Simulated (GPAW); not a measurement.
Runs of GPAW 26.7.0 on GaAs. The structure is orthorhombic, space group Pmm2 (No. 25). The conventional cell has a = 2.675 Å, b = 5.269 Å, c = 2.822 Å, α = 90.00°, β = 90.00°, γ = 90.00°. As (site symmetry mm2) is surrounded by 4 As at 2.68 to 2.82 Å and 2 Ga at 2.82 Å. Ga (site symmetry mm2) has 4 Ga at 2.68 to 2.82 Å and 2 As at 2.82 Å as nearest neighbours. Measurements of this composition are mostly on another form, of space group No. 216.

| task | level | potentials or basis | cell | smearing | eigensolver | optimizer | fmax | max steps | convergence | gap on the mesh (eV) | pressure (GPa) | largest force (eV/Å) |
| --- | --- | --- | --- | --- | --- | --- | --- | --- | --- | --- | --- | --- |
| single point | LDA | the program's PAW data sets (release 1.2.1) made for this functional, pw | as given | gaussian 0.1 eV | - | - | - | - | - | none | (a) | 0.09 |
| single point | PBE | GPAW PAW data sets (gpaw-data 1.2.1), pw | as given | gaussian 0.02 eV | - | - | - | - | - | none | 0.1 | 0.05 |
| relaxation of cell and atoms | BLYP | PAW data sets generated in the run's folder for this functional, pw | relaxed | gaussian 0.01 eV | davidson | BFGS | 0.02 eV/Å | 40 | density=1e-05 forces=0.0001 | none | 0.0 | - |
| single point | PBE | GPAW PAW data sets (gpaw-data 1.2.1), pw | as given | gaussian 0.1 eV | - | - | - | - | - | none | 0.1 | 0.05 |

Alike in all rows: no spin polarisation; k mesh 10 × 5 × 9; cutoff (eV) 600.

Problem. Fill in the values left out.

Solution. (a) -5.0.

Caveats: the real-space grid changes only in steps as the cell moves (some runs).

A k mesh can miss the band edges, and the runs leave out spin-orbit coupling on As, Ga.

A gap of «none» marks a metal or a gap under the smearing width.

Wall time of the runs with 2 atoms in the input: PBE single point (2 runs), 16 s each; LDA single point, 16 s; BLYP cell relaxation, 5.5 min. They ran on one thread of Arm Neoverse V1. The times give a sense of scale, and aren't a controlled comparison. The hosts were shared with other jobs, which can slow a run.
